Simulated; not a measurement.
Runs of the program on YN. It takes space group F-43m (No. 216, cubic). The conventional cell has a = 5.296 Å, b = 5.296 Å, c = 5.296 Å, α = 90.00°, β = 90.00°, γ = 90.00°. Y (site symmetry -43m) has 4 N at 2.29 Å as nearest neighbours. Around N (site symmetry -43m) lie 4 Y at 2.29 Å. The cell comes from a database or a generator and needn't be the stable form of this composition.

| task | level | spin | cell | k mesh | cutoff (eV) | points for each segment of the path | mesh quality | gap on the mesh (eV) | pressure (GPa) |
| --- | --- | --- | --- | --- | --- | --- | --- | --- | --- |
| relaxation of cell and atoms | HSE06 | off | relaxed | 5 × 5 × 5 | 420 | - | not flagged | (b) | 0.0 |
| band structure | HSE06 | off | as given | 5 × 5 × 5 | 420 | 4 | not flagged | 3.23 | (a) |
| band structure | r2SCAN0 | off | as given | 5 × 5 × 5 | 500 | 4 | not flagged | 4.20 | -2.9 |
| band structure | r2SCAN50 | off | as given | 5 × 5 × 5 | 500 | 4 | not flagged | 5.81 | -3.8 |
| single point | HSE06 | SOC, no magnetisation | as given | 4 × 4 × 4 | 420 | - | coarse | 2.97 | -2.9 |

Alike in all rows: potentials or basis built-in PAW; smearing fermi-dirac 0.05 eV.

Fill in the values left out.

(a) -2.8; (b) 3.31.

Caveats: some runs use coarse meshes; the PAW data sets come from PBE, with cores solved anew for the run's functional, which leaves a small shift of forces and pressure; the thresholds are loose for stress (some runs); the k mesh misses the band edges, so the gap on the mesh is wider than the one along the path (some runs); odd divisions of the mesh miss points on the zone boundary, where band edges often lie, so the gap on the mesh can be too wide (some runs); the plane-wave basis is chosen anew once the cell has moved, so the energies of steps on either side of that aren't comparable (some runs).

A k mesh can miss the band edges, and rows without SOC leave out spin-orbit coupling on Y.

Wall-clock times with 2 atoms in the input: HSE06 single point with spin-orbit coupling, 19 s; r2SCAN0 band structure, 28 s; HSE06 band structure, 29 s; r2SCAN50 band structure, 29 s; HSE06 cell relaxation, 43 s. They ran on one NVIDIA H100 GPU, with 2 threads of AMD EPYC 7R13 (Zen 3). Each time covers all that its run computed. The hosts were shared, so the times are rough. The program was a development build.
